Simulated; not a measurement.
Relaxed (001) slab cut from La2O3 (space group P-3m1 (No. 164)); the slab's formula is La2O3, its outer planes O (top) and O (bottom):

```yaml
crystal:
  lattice:
    - [3.94045, 0.00000, 0.00000]
    - [-1.97023, 3.41253, 0.00000]
    - [0.00000, 0.00000, 25.57658]
  atoms:
    - { symbol: O, position: [0.33333, 0.66667, 0.29522] }
    - { symbol: La, position: [0.66667, 0.33333, 0.31936] }
    - { symbol: O, position: [0.00000, 0.00000, 0.37944] }
    - { symbol: La, position: [0.33333, 0.66667, 0.43882] }
    - { symbol: O, position: [0.66667, 0.33333, 0.46487] }
    - { symbol: O, position: [0.33333, 0.66667, 0.53513] }
    - { symbol: La, position: [0.66667, 0.33333, 0.56118] }
    - { symbol: O, position: [0.00000, 0.00000, 0.62056] }
    - { symbol: La, position: [0.33333, 0.66667, 0.68064] }
    - { symbol: O, position: [0.66667, 0.33333, 0.70478] }
```

The calculation used DFT PBE, scalar-relativistic, plane waves, PAW. Settings: cutoff 420 eV, Γ-centred mesh 9×9×1 on the computed 10-atom cell, Gaussian smearing of 0.05 eV; no spin polarisation. The cell repeats along c with a dipole correction in the vacuum.

The potential is the smooth part; its values at the atoms depend on the PAW datasets.

(1) How does the plane-averaged electrostatic potential energy of an electron run along c, counted from the top of the valence band?

Spin-orbit coupling is left out, which matters for the bands of heavy elements.

## Answers

(1) z (Å), V (eV) and a bar:
```
     2.56       5.58 ##############################
     2.84       5.58 ##############################
     3.13       5.58 ##############################
     3.41       5.58 ##############################
     3.69       5.58 ##############################
     3.98       5.58 ##############################
     4.26       5.58 ##############################
     4.55       5.57 ##############################
     4.83       5.57 ##############################
     5.12       5.56 ##############################
     5.40       5.54 ##############################
     5.68       5.49 ##############################
     5.97       5.40 ##############################
     6.25       5.17 #############################
     6.54       4.65 ############################
     6.82       3.39 ##########################
     7.10      -0.46 ###################
     7.39      -5.92 ########
     7.67     -10.11
     7.96     -10.13
     8.24      -8.08 ####
     8.53      -6.96 ######
     8.81      -3.91 ############
     9.09      -0.69 ##################
     9.38      -0.72 ##################
     9.66      -1.36 #################
     9.95      -1.01 ##################
    10.23      -0.64 ##################
    10.51      -2.98 ##############
    10.80      -6.47 #######
    11.08      -7.79 #####
    11.37      -9.26 ##
    11.65     -10.24
    11.94      -7.33 ######
    12.22      -2.01 ################
    12.50       2.38 ########################
    12.79       3.75 ###########################
    13.07       2.38 ########################
    13.36      -2.01 ################
    13.64      -7.33 ######
    13.93     -10.24
    14.21      -9.26 ##
    14.49      -7.79 #####
    14.78      -6.47 #######
    15.06      -2.98 ##############
    15.35      -0.64 ##################
    15.63      -1.01 ##################
    15.91      -1.36 #################
    16.20      -0.72 ##################
    16.48      -0.69 ##################
    16.77      -3.91 ############
    17.05      -6.96 ######
    17.34      -8.08 ####
    17.62     -10.13
    17.90     -10.11
    18.19      -5.92 ########
    18.47      -0.46 ###################
    18.76       3.39 ##########################
    19.04       4.65 ############################
    19.32       5.17 #############################
    19.61       5.40 ##############################
    19.89       5.49 ##############################
    20.18       5.54 ##############################
    20.46       5.56 ##############################
    20.75       5.57 ##############################
    21.03       5.57 ##############################
    21.31       5.58 ##############################
    21.60       5.58 ##############################
    21.88       5.58 ##############################
    22.17       5.58 ##############################
    22.45       5.58 ##############################
    22.73       5.58 ##############################
    23.02       5.58 ##############################
```

The vacuum level lies 5.58 eV above the top of the valence band.

Cost: 1 run of about 1.8 core-minutes, on Arm Neoverse V1 (shared hosts).